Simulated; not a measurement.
# What is wrong with this input? (CoO)

Intended: CoO, PBE, plane waves and PAW. The input:

```yaml
crystal:
  lattice:
    - [-2.8497084206, 2.8497084206, 3.982126878]
    - [2.8497084206, -2.8497084206, 3.982126878]
    - [2.8497084206, 2.8497084206, -3.982126878]
  atoms:
    - { symbol: Co, position: [0.0, 0.0, 0.0], spin: 2.73 }
    - { symbol: O, position: [0.5, 0.5, 0.0], spin: 0.35 }
basis:
  ecutwfc: 420
kpoints:
  mp_grid: { grid: [6, 6, 6] }
hamiltonian:
  xc: pbe
scf:
  occupations: { method: gaussian, width: 0.1 }
  max_iter: 98
output:
  forces: true
  stress: true
  eigenvalues: true
  populations: true
magnetization:
  spin_polarized: true
```

Command:

```bash
dft run input.yaml --threads 1 --pin off --max-ram 2560MiB --backend cpu --events-out ev --progress --plain --runs-dir out
```

From the log (HF is the Harris–Foulkes energy, dr2 the density residual in eV):

```text
Symmetry: 4 space group operations
k-points: 68 of 216
Initial density: read from a saved state, or passed on in memory by an earlier SCF of this step, an earlier step, the calling program or the single point that the run made first
Starting moments: Σ|m| = 3.08 μB on 2 of 2 sites; this step starts from the density that it was given
SCF 2 converged in 21 iterations: F = -5683.941772 eV  dr2 = 2.90e-9
SCF 3 converged in 2 iterations: F = -5683.941772 eV  dr2 = 1.26e-8
Symmetry: 2 space group operations
k-points: 112 of 216
an SCF along what the orbitals of the run's state read of its open shells (or to have them read: on a GPU, or by another smearing), with 14 of the crystal's symmetry operations given up (112 k-points in place of 30), reached no lower state that the run goes on to. This is no proof of a minimum
SCF iter   2: HF=-5683.952815 eV  Δρ=1.92e-2 (↑1.45e-2 ↓1.92e-2) dr2=9.44e-1  dr2_m=1.61e-1  M=2.046 μB ∫|m|=4.473 μB
SCF iter   3: HF=-5683.931326 eV  Δρ=1.66e-3 (↑7.44e-4 ↓1.66e-3) dr2=2.93e-3  dr2_m=5.13e-4  M=1.632 μB ∫|m|=4.485 μB
SCF iter   4: HF=-5683.943348 eV  Δρ=6.98e-3 (↑4.86e-3 ↓6.98e-3) dr2=1.13e-1  dr2_m=1.94e-2  M=1.441 μB ∫|m|=4.445 μB
an SCF along what the orbitals of the run's state read of its open shells (or to have them read: on a GPU, or by another smearing), with 12 of the crystal's symmetry operations given up (68 k-points in place of 30), reached no lower state that the run goes on to. This is no proof of a minimum
SCF converged after 2 iterations
Stability not told: the SCF's own minimisation came to no verdict on its close; the lowest value that the minimisation read is 1.3e-2 (residual 2.8e-5): no lower mode is shown, and none is ruled out
Magnetization: 1.5980 μB (12.2990 up, 10.7010 down)
Absolute magnetization: 4.4509 μB (∫|ρ↑−ρ↓|, with the PAW one-centre terms)
Per-site moments (μB) at R_I (Å): [(2.8156, 1.6426), (-1.4168, 1.6426)]
Free energy (F): -5683.941772 eV
E sigma→0 (E₀):  -5683.923679 eV
Entropy (-TS):   -0.036186 eV (-18.093 meV/atom)
Fermi energy:    -2.245643 eV
--- Forces (eV/Å), atoms counted from 1 ---
  atom   1  Co    -0.00000000     0.00000000    -0.00000000
  atom   2  O      0.00000000     0.00000000     0.00000000
--- Stress (GPa, compression-positive) ---
       -1.461576      -0.000000       0.000000
       -0.000000      -1.721629       0.006188
        0.000000       0.006161      -2.175890
  P = ⅓ Tr σ = -1.7864 GPa (-17.864 kbar)
```

Problem. What is the cause?
A. Lattice vectors in bohr read as angstrom
B. No empty bands beside a smearing
C. A Hubbard U on a species that isn't in the cell
D. Starting moments far too small
E. A cutoff far under the potentials' need

Solution. A. Every length is 1.89 times too long, so the atoms are nearly free. The cure is the vectors in angstrom.

Mended input, as a difference (which also takes the mesh and iteration limit and starting moments of the reference run):

```diff
 crystal:
   lattice:
-    - [-2.8497084206, 2.8497084206, 3.982126878]
-    - [2.8497084206, -2.8497084206, 3.982126878]
-    - [2.8497084206, 2.8497084206, -3.982126878]
+    - [-1.5080001529, 1.5080001529, 2.1072499549]
+    - [1.5080001529, -1.5080001529, 2.1072499549]
+    - [1.5080001529, 1.5080001529, -2.1072499549]
   atoms:
-    - { symbol: Co, position: [0.0, 0.0, 0.0], spin: 2.73 }
-    - { symbol: O, position: [0.5, 0.5, 0.0], spin: 0.35 }
+    - { symbol: Co, position: [0.0, 0.0, 0.0], spin: 2.7 }
+    - { symbol: O, position: [0.5, 0.5, 0.0], spin: 0.34 }
 kpoints:
-  mp_grid: { grid: [6, 6, 6] }
+  mp_grid: { grid: [20, 20, 20] }
 scf:
-  max_iter: 98
```

With the mended input the run converges and gives a pressure of 0.00 GPa, no gap, site moments (μB) Co +2.48, O +0.32. The faulty run's energy lay 4.09 eV per atom higher. The faulty run also carried warnings: seeded moment not kept; stability check not made.

The mended run took 47 s on 1 thread of Intel(R) Xeon(R) Processor @ 2.70GHz, with other jobs on the host, peak memory 0.65 GiB.